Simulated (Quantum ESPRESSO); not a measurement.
# Ti2Pd (I4/mmm) in Quantum ESPRESSO: convergence with k mesh

Aim: find how far k mesh must go before the results for Ti2Pd settle, at PBE. This setting moves, with any that are tied to it; all else stays.

All numbers are computed with Quantum ESPRESSO 7.5; they aren't measurements. Logs are shortened: lines on timing, memory, paths and dates and some standing lists are left out, and cuts for length are marked.

**1. Starting point**

The structure is tetragonal, space group I4/mmm (No. 139). The conventional cell has a = 3.090 Å, b = 3.090 Å, c = 10.054 Å, α = 90.00°, β = 90.00°, γ = 90.00°. Pd (site symmetry 4/mmm) has 8 Ti at 2.71 Å and 4 Pd at 3.09 Å as nearest neighbours. Around Ti (site symmetry 4mm) lie 4 Pd at 2.71 Å and 8 Ti at 2.84 to 3.09 Å.

**2. With k mesh 2 × 2 × 2**

Contents of pw.in:

```
&CONTROL
  calculation = 'scf'
  prefix = 'pwscf'
  outdir = './tmp'
  pseudo_dir = './pseudo'
  tprnfor = .true.
  tstress = .true.
  disk_io = 'nowf'
/
&SYSTEM
  ibrav = 0
  nat = 3
  ntyp = 2
  ecutwfc = 45
  ecutrho = 360
  nbnd = 28
  occupations = 'smearing'
  smearing = 'fd'
  degauss = 0.00734986
/
&ELECTRONS
  conv_thr = 6d-10
  electron_maxstep = 120
  mixing_beta = 0.5
/
ATOMIC_SPECIES
Pd   106.4200 pd_pbe_v1.4.uspp.F.UPF
Ti    47.8670 ti_pbe_v1.4.uspp.F.UPF
CELL_PARAMETERS angstrom
  -1.5450000000    1.5450000000    5.0270000000
   1.5450000000   -1.5450000000    5.0270000000
   1.5450000000    1.5450000000   -5.0270000000
ATOMIC_POSITIONS crystal
Pd     0.0000000000    0.0000000000    0.0000000000
Ti     0.6600000000    0.6600000000    0.0000000000
Ti     0.3400000000    0.3400000000    0.0000000000
K_POINTS automatic
2 2 2 0 0 0
```

Potentials or basis: GBRV 1.5 PBE.

Run with:

```
$ OMP_NUM_THREADS=1 pw.x -in pw.in > pw.out
```

Run time: 27 s. Hardware: 1 thread of Arm Neoverse V2, shared host; peak memory 0.17 GiB.

Results:

| Quantity | Value |
| --- | --- |
| Free energy | -5948.8442 eV |
| Pressure | 4.7 GPa |
| Largest force | 0.127 eV/Å |
| Band gap on the k mesh | none (metal or under the smearing width) |

**3. With k mesh 3 × 3 × 3**

Edit pw.in of step 2 so:

```diff
@@ -37,2 +37,2 @@
 K_POINTS automatic
-2 2 2 0 0 0
+3 3 3 0 0 0
```

Potentials or basis: GBRV 1.5 PBE.

Run with:

```
$ OMP_NUM_THREADS=1 pw.x -in pw.in > pw.out
```

It took 26 s on 1 thread of Arm Neoverse V2, shared host; peak memory 0.17 GiB.

Results:

```
Free energy            : -5949.9143 eV
Pressure               : 2.4 GPa
Largest force          : 1.186 eV/Å
Band gap on the k mesh : none (metal or under the smearing width)
```

**4. With k mesh 4 × 4 × 4**

Edit pw.in of step 3 so:

```diff
@@ -37,2 +37,2 @@
 K_POINTS automatic
-3 3 3 0 0 0
+4 4 4 0 0 0
```

Run with:

```
$ OMP_NUM_THREADS=1 pw.x -in pw.in > pw.out
```

It took 47 s on 1 thread of Arm Neoverse V2, shared host; peak memory 0.17 GiB.

Results:

```
Free energy            : -5949.8370 eV
Pressure               : 2.7 GPa
Largest force          : 0.404 eV/Å
Band gap on the k mesh : none (metal or under the smearing width)
```

**5. With k mesh 6 × 6 × 6**

Edit pw.in of step 4 so:

```diff
@@ -37,2 +37,2 @@
 K_POINTS automatic
-4 4 4 0 0 0
+6 6 6 0 0 0
```

Run with:

```
$ OMP_NUM_THREADS=1 pw.x -in pw.in > pw.out
```

Wall time 86 s (1 thread of Arm Neoverse V2, shared host); peak memory 0.19 GiB.

What came out:

* Free energy: -5949.8204 eV
* Pressure: 2.6 GPa
* Largest force: 0.690 eV/Å
* Band gap on the k mesh: none (metal or under the smearing width)

**6. With k mesh 8 × 8 × 8**

Edit pw.in of step 5 so:

```diff
@@ -37,2 +37,2 @@
 K_POINTS automatic
-6 6 6 0 0 0
+8 8 8 0 0 0
```

Potentials or basis: GBRV 1.5 PBE.

Run with:

```
$ OMP_NUM_THREADS=1 pw.x -in pw.in > pw.out
```

Wall time 2.6 min (1 thread of Arm Neoverse V2, shared host); peak memory 0.21 GiB.

Results (log left out):

```
Free energy            : -5949.8161 eV
Pressure               : 2.6 GPa
Largest force          : 0.750 eV/Å
Band gap on the k mesh : none (metal or under the smearing width)
```

**7. With k mesh 9 × 9 × 9**

Edit pw.in of step 6 so:

```diff
@@ -37,2 +37,2 @@
 K_POINTS automatic
-8 8 8 0 0 0
+9 9 9 0 0 0
```

Run with:

```
$ OMP_NUM_THREADS=1 pw.x -in pw.in > pw.out
```

Wall time 3.1 min (1 thread of Arm Neoverse V2, shared host); peak memory 0.22 GiB.

It converged, with:

- Free energy: -5949.8152 eV
- Pressure: 2.6 GPa
- Largest force: 0.747 eV/Å
- Band gap on the k mesh: none (metal or under the smearing width)

**8. With k mesh 10 × 10 × 10**

Edit pw.in of step 7 so:

```diff
@@ -37,2 +37,2 @@
 K_POINTS automatic
-9 9 9 0 0 0
+10 10 10 0 0 0
```

Run with:

```
$ OMP_NUM_THREADS=1 pw.x -in pw.in > pw.out
```

It took 4.2 min on 1 thread of Arm Neoverse V2, shared host; peak memory 0.24 GiB.

It converged, with:

- Free energy: -5949.8153 eV
- Pressure: 2.6 GPa
- Largest force: 0.748 eV/Å
- Band gap on the k mesh: none (metal or under the smearing width)

**9. With k mesh 12 × 12 × 12**

Edit pw.in of step 8 so:

```diff
@@ -37,2 +37,2 @@
 K_POINTS automatic
-10 10 10 0 0 0
+12 12 12 0 0 0
```

Potentials or basis: GBRV 1.5 PBE.

Run with:

```
$ OMP_NUM_THREADS=1 pw.x -in pw.in > pw.out
```

Wall time 6.9 min (1 thread of Arm Neoverse V2, shared host); peak memory 0.28 GiB.

The run converged. Its results:

* Free energy: -5949.8150 eV
* Pressure: 2.6 GPa
* Largest force: 0.746 eV/Å
* Band gap on the k mesh: none (metal or under the smearing width)

**10. With k mesh 14 × 14 × 14**

Edit pw.in of step 9 so:

```diff
@@ -37,2 +37,2 @@
 K_POINTS automatic
-12 12 12 0 0 0
+14 14 14 0 0 0
```

Potentials or basis: GBRV 1.5 PBE.

Run with:

```
$ OMP_NUM_THREADS=1 pw.x -in pw.in > pw.out
```

pw.out:

```text
This program is part of the open-source Quantum ESPRESSO suite
     for quantum simulation of materials; please cite
[... 9 lines left out ...]
     --------------------
     sticks:   dense  smooth     PW     G-vecs:    dense   smooth      PW
     Sum        2245    1125    419                37353    13257    3113

     Using Slab Decomposition

     bravais-lattice index     =            0
     lattice parameter (alat)  =      10.3582  a.u.
     unit-cell volume          =     323.9086 (a.u.)^3
     number of atoms/cell      =            3
     number of atomic types    =            2
     number of electrons       =        40.00
     number of Kohn-Sham states=           28
     kinetic-energy cutoff     =      45.0000  Ry
     charge density cutoff     =     360.0000  Ry
     scf convergence threshold =      6.0E-10
     mixing beta               =       0.5000
     number of iterations used =            8  plain     mixing
     Exchange-correlation=  SLA  PW   PBX  PBC
                           (   1   4   3   4   0   0   0)

     celldm(1)=  10.358178  celldm(2)=   0.000000  celldm(3)=   0.000000
     celldm(4)=   0.000000  celldm(5)=   0.000000  celldm(6)=   0.000000

     crystal axes: (cart. coord. in units of alat)
               a(1) = (  -0.281867   0.281867   0.917116 )
               a(2) = (   0.281867  -0.281867   0.917116 )
               a(3) = (   0.281867   0.281867  -0.917116 )

     reciprocal axes: (cart. coord. in units 2 pi/alat)
               b(1) = (  0.000000  1.773887  0.545187 )
               b(2) = (  1.773887  0.000000  0.545187 )
               b(3) = (  1.773887  1.773887  0.000000 )

     PseudoPot. # 1 for Pd read from file:
     pd_pbe_v1.4.uspp.F.UPF
     Pseudo is Ultrasoft + core correction, Zval = 16.0
     Generated by new atomic code, or converted to UPF format
     Using radial grid of  887 points,  6 beta functions with:
                l(1) =   0
                l(2) =   0
                l(3) =   1
                l(4) =   1
                l(5) =   2
                l(6) =   2
     Q(r) pseudized with  8 coefficients,  rinner =    1.130   1.130   1.130
                                                       1.130   1.130

     PseudoPot. # 2 for Ti read from file:
     ti_pbe_v1.4.uspp.F.UPF
     Pseudo is Ultrasoft + core correction, Zval = 12.0
     Generated by new atomic code, or converted to UPF format
     Using radial grid of  851 points,  6 beta functions with:
                l(1) =   0
                l(2) =   0
                l(3) =   1
                l(4) =   1
                l(5) =   2
                l(6) =   2
     Q(r) pseudized with  6 coefficients,  rinner =    1.000   1.000   1.000
                                                       1.000   1.000

     atomic species   valence    mass     pseudopotential
     Pd               16.00   106.42000     Pd( 1.00)
     Ti               12.00    47.86700     Ti( 1.00)

     16 Sym. Ops., with inversion, found

   Cartesian axes

     site n.     atom                  positions (alat units)
         1        Pd     tau(   1) = (   0.0000000   0.0000000   0.0000000  )
         2        Ti     tau(   2) = (   0.0000000   0.0000000   1.2105934  )
         3        Ti     tau(   3) = (  -0.0000000  -0.0000000   0.6236390  )

     number of k points=   244  Fermi-Dirac smearing, width (Ry)=  0.0073

     Number of k-points >= 100: set verbosity='high' to print them.

     Dense  grid:    37353 G-vectors     FFT dimensions: (  64,  64,  64)

     Smooth grid:    13257 G-vectors     FFT dimensions: (  45,  45,  45)

     Check: negative core charge=   -0.000011

     Initial potential from superposition of free atoms

     starting charge      37.4999, renormalised to      40.0000

     negative rho (up, down):  8.330E-02 0.000E+00
     Starting wfcs are   32 randomized atomic wfcs

     Self-consistent Calculation

     iteration #  1     ecut=    45.00 Ry     beta= 0.50
     Davidson diagonalization with overlap
     ethr =  1.00E-02,  avg # of iterations =  2.7

     negative rho (up, down):  7.402E-02 0.000E+00

     total energy              =    -413.89018082 Ry
     estimated scf accuracy    <      39.34151273 Ry

     iteration #  2     ecut=    45.00 Ry     beta= 0.50
     Davidson diagonalization with overlap
     ethr =  1.00E-02,  avg # of iterations =  4.7

     negative rho (up, down):  7.975E-02 0.000E+00

     total energy              =    -437.06789842 Ry
     estimated scf accuracy    <      57.96610737 Ry

     iteration #  3     ecut=    45.00 Ry     beta= 0.50
     Davidson diagonalization with overlap
     ethr =  1.00E-02,  avg # of iterations =  4.2

     negative rho (up, down):  8.371E-02 0.000E+00

     total energy              =    -436.11752159 Ry
     estimated scf accuracy    <      12.32001696 Ry

     iteration #  4     ecut=    45.00 Ry     beta= 0.50
     Davidson diagonalization with overlap
     ethr =  1.00E-02,  avg # of iterations =  3.1

     negative rho (up, down):  8.241E-02 0.000E+00

     total energy              =    -437.40435698 Ry
     estimated scf accuracy    <       0.62496059 Ry

     iteration #  5     ecut=    45.00 Ry     beta= 0.50
     Davidson diagonalization with overlap
     ethr =  1.56E-03,  avg # of iterations =  2.9

     negative rho (up, down):  8.237E-02 0.000E+00

     total energy              =    -437.15020875 Ry
     estimated scf accuracy    <       0.85897022 Ry

     iteration #  6     ecut=    45.00 Ry     beta= 0.50
     Davidson diagonalization with overlap
     ethr =  1.56E-03,  avg # of iterations =  2.3

     negative rho (up, down):  8.192E-02 0.000E+00

     total energy              =    -437.29639074 Ry
     estimated scf accuracy    <       0.07977827 Ry

     iteration #  7     ecut=    45.00 Ry     beta= 0.50
     Davidson diagonalization with overlap
     ethr =  1.99E-04,  avg # of iterations =  3.7

     negative rho (up, down):  8.158E-02 0.000E+00

     total energy              =    -437.29969611 Ry
     estimated scf accuracy    <       0.00678439 Ry

     iteration #  8     ecut=    45.00 Ry     beta= 0.50
     Davidson diagonalization with overlap
     ethr =  1.70E-05,  avg # of iterations =  5.0

     negative rho (up, down):  8.111E-02 0.000E+00

     total energy              =    -437.29466572 Ry
     estimated scf accuracy    <       0.04792318 Ry

     iteration #  9     ecut=    45.00 Ry     beta= 0.50
     Davidson diagonalization with overlap
     ethr =  1.70E-05,  avg # of iterations =  3.5

     negative rho (up, down):  8.111E-02 0.000E+00

     total energy              =    -437.30320149 Ry
     estimated scf accuracy    <       0.00529037 Ry

     iteration # 10     ecut=    45.00 Ry     beta= 0.50
     Davidson diagonalization with overlap
     ethr =  1.32E-05,  avg # of iterations =  1.0

     negative rho (up, down):  8.107E-02 0.000E+00

     total energy              =    -437.30328165 Ry
     estimated scf accuracy    <       0.00079852 Ry

     iteration # 11     ecut=    45.00 Ry     beta= 0.50
     Davidson diagonalization with overlap
     ethr =  2.00E-06,  avg # of iterations =  1.8

     negative rho (up, down):  8.105E-02 0.000E+00

     total energy              =    -437.30333436 Ry
     estimated scf accuracy    <       0.00003421 Ry

     iteration # 12     ecut=    45.00 Ry     beta= 0.50
     Davidson diagonalization with overlap
     ethr =  8.55E-08,  avg # of iterations =  3.1

     negative rho (up, down):  8.105E-02 0.000E+00

     total energy              =    -437.30334129 Ry
     estimated scf accuracy    <       0.00000156 Ry

     iteration # 13     ecut=    45.00 Ry     beta= 0.50
     Davidson diagonalization with overlap
     ethr =  3.91E-09,  avg # of iterations =  2.2

     negative rho (up, down):  8.105E-02 0.000E+00

     total energy              =    -437.30334161 Ry
     estimated scf accuracy    <       0.00000008 Ry

     iteration # 14     ecut=    45.00 Ry     beta= 0.50
     Davidson diagonalization with overlap
     ethr =  2.04E-10,  avg # of iterations =  3.0

     negative rho (up, down):  8.105E-02 0.000E+00

     total energy              =    -437.30334162 Ry
     estimated scf accuracy    <          1.7E-09 Ry

     iteration # 15     ecut=    45.00 Ry     beta= 0.50
     Davidson diagonalization with overlap
     ethr =  4.25E-12,  avg # of iterations =  3.4

     negative rho (up, down):  8.105E-02 0.000E+00

     End of self-consistent calculation

     Number of k-points >= 100: set verbosity='high' to print the bands.

     the Fermi energy is    15.8837 ev

!    total energy              =    -437.30334162 Ry
     estimated scf accuracy    <          1.1E-10 Ry
     smearing contrib. (-TS)   =      -0.00537147 Ry
     internal energy E=F+TS    =    -437.29797015 Ry

     The total energy is F=E-TS. E is the sum of the following terms:
     one-electron contribution =    -132.83795168 Ry
     hartree contribution      =      87.89398638 Ry
     xc contribution           =     -67.45900223 Ry
     ewald contribution        =    -324.89500262 Ry

     convergence has been achieved in  15 iterations

     negative rho (up, down):  8.105E-02 0.000E+00

     Forces acting on atoms (cartesian axes, Ry/au):

     atom    1 type  1   force =     0.00000000    0.00000000    0.00000000
     atom    2 type  2   force =     0.00000000   -0.00000000    0.02897556
     atom    3 type  2   force =    -0.00000000   -0.00000000   -0.02897556

     Total force =     0.040978     Total SCF correction =     0.000032

     Computing stress (Cartesian axis) and pressure

     negative rho (up, down):  8.105E-02 0.000E+00
          total   stress  (Ry/bohr**3)                   (kbar)     P=       26.12
   0.00020236  -0.00000000   0.00000000           29.77       -0.00        0.00
   0.00000000   0.00020236   0.00000000            0.00       29.77        0.00
   0.00000000   0.00000000   0.00012785            0.00        0.00       18.81

=------------------------------------------------------------------------------=
   JOB DONE.
=------------------------------------------------------------------------------=
```

Run time: 10 min. Hardware: 1 thread of Arm Neoverse V2, shared host; peak memory 0.34 GiB.

What came out:

```
Free energy            : -5949.8151 eV
Pressure               : 2.6 GPa
Largest force          : 0.745 eV/Å
Band gap on the k mesh : none (metal or under the smearing width)
```

**11. Result**

```tsv
k mesh	energy less the tightest run, at zero smearing (meV/atom)	pressure (GPa)	largest force (eV/Å)	SCF cycles	CPU time (s)	peak memory (GiB)
2 × 2 × 2	326.27	4.73	0.127	22	27	0.17
3 × 3 × 3	-32.01	2.37	1.186	17	26	0.17
4 × 4 × 4	-8.84	2.70	0.404	17	47	0.17
6 × 6 × 6	-1.04	2.65	0.690	15	86	0.19
8 × 8 × 8	-0.28	2.63	0.750	15	160	0.21
9 × 9 × 9	-0.27	2.60	0.747	15	190	0.22
10 × 10 × 10	-0.11	2.62	0.748	15	250	0.24
12 × 12 × 12	0.08	2.61	0.746	15	420	0.28
14 × 14 × 14	0.00	2.61	0.745	15	600	0.34
```

Against the tightest run, the energy stays within 1 meV/atom from 8 × 8 × 8 on; the pressure stays within 0.1 GPa from 4 × 4 × 4 on; the largest force stays within 0.005 eV/Å from 9 × 9 × 9 on. Meshes of other sizes hit other points, so gaps and Fermi surfaces needn't settle smoothly. The tightest run that finished is the yardstick and may itself not be fully converged.
